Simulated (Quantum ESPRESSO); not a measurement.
**BiAu2 (Maldonite) under changes of volume**

One of the cells (20.873 Å³/atom); the others are scaled copies at fixed shape and fractional positions:

```xyz
6
Lattice="0.0000 3.9710 3.9710 3.9710 0.0000 3.9710 3.9710 3.9710 0.0000" Properties=species:S:1:pos:R:3 pbc="T T T"
Bi    5.9565    5.9565    5.9565
Bi    3.9710    3.9710    3.9710
Au    2.9783    0.9928    2.9783
Au    2.9783    2.9783    0.9928
Au    0.9928    2.9783    2.9783
Au    0.9928    0.9928    0.9928
```

| Property | Result |
| --- | --- |
| Program | Quantum ESPRESSO 7.5 |
| Functional | LDA |
| Potentials or basis | PseudoDojo 0.4.1 SR LDA standard |
| Cutoff | 952 eV |
| Density cutoff | 3810 eV |
| k mesh | 6 × 6 × 6 |
| Occupations | fermi-dirac, width 0.05 eV |
| Spin | no spin polarisation |

| volume (Å³/atom) | energy over the lowest point (meV/atom) | pressure (GPa) |
| --- | --- | --- |
| 19.620 | 11.99 | 5.3 |
| 20.038 | 2.02 | 2.1 |
| 20.455 | 0.00 | -0.8 |
| 20.873 | ? | ? |
| 21.290 | 16.13 | -5.5 |
| 21.708 | 32.65 | -7.4 |
| 22.125 | 53.90 | -9.1 |

Question: What does the run at 20.873 Å³/atom give?

Answer: Energy over the lowest point 4.99 meV/atom; pressure -3.3 GPa.

Worked out: A Birch-Murnaghan fit of order 3 (a polynomial in V^(-2/3)) to the other rows has its minimum at 20.36 Å³/atom with B0 = V·E''(V) = 135 GPa and B' = 5.3. It gives 5.00 meV/atom at 20.873 Å³/atom, against the run's 4.99, and -dE/dV = -3.1 GPa, against -3.3.

Energies are extrapolated to zero smearing.

Cost: 7 timed runs behind this (LDA single point; inputs of 6 atoms) took 65 to 71 s of wall time each (median 67 s), on 2 MPI ranks of Arm Neoverse V2. Launch command: `OMP_NUM_THREADS=1 mpirun -n 2 pw.x -nk 2 -in pw.in > pw.out`. The hosts were shared with other jobs.
